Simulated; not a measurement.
**SiO₂: moving O off its site**

SiO₂, I-42d, a = 4.925 Å, c = 7.287 Å. This isn't the usual stable structure of the compound. The program: LDA, PAW, 420 eV, Γ-centred 8×8×8 mesh on 6 atoms, Gaussian smearing 0.05 eV; no spin polarisation.

```
CELL_PARAMETERS angstrom
-2.46250 2.46250 3.64367
2.46250 -2.46250 3.64367
2.46250 2.46250 -3.64367
ATOMIC_POSITIONS crystal
Si 0.00000 0.00000 0.00000
Si 0.75000 0.25000 0.50000
O 0.97428 0.62500 0.84928
O 0.37500 0.22428 0.34928
O 0.77572 0.12500 0.15072
O 0.87500 0.02572 0.65072
```

Atom 3 (O) moves by x along the unit vector (0.000, 1.000, 0.000), with its periodic images; all else is held. y is the free energy of the cell over the start, F the force along the path summed over the moved atoms.

| x (Å) | y (meV) | F (eV/Å) |
| --- | --- | --- |
| -0.450 | 735.0 | 2.66 |
| -0.300 | 369.0 | 2.17 |
| -0.150 | 103.0 | 1.30 |
| 0.000 | 0.0 | 0.00 |
| 0.075 | 29.1 | -0.79 |
| 0.150 | 119.8 | -1.64 |
| 0.225 | ? | ? |
| 0.300 | 497.0 | -3.39 |
| 0.375 | 783.6 | -4.24 |
| 0.450 | 1132.0 | -5.04 |

Fit y = c2 x² + c3 x³ + c4 x⁴ to the energies of the other rows, give the force constant, and predict energy and force of the missing row.

Least squares on the rows shown. y = 4992.9 x² + 2201.7 x³ − 1881.8 x⁴. The force constant is 2 c2 = 9.99 eV/Å² (for all images moving together, not for a lone atom). The force −dy/dx at the missing row is -2.50 eV/Å (computed -2.51). At x = 0.225 the fit asked for gives 273.0 meV. The run gave 275.3 meV, so the fit is 2.3 meV too low, within the rms miss on the fitted rows (2.8 meV).

Cost: 10 of the runs behind this (LDA single point; inputs of 6 atoms) took 8.9 to 15 s of wall time each (median 13 s), on 1 to 2 threads of Intel Xeon 6975P-C (Granite Rapids) or Intel Xeon at 2.5 GHz (Skylake/Cascade Lake). Launch command of the longest: `dft run input.yaml --threads 1 --pin off --max-ram 2560MiB --backend cpu --events-out ev --progress --plain --runs-dir out`. The hosts were shared, and the program was a development build.
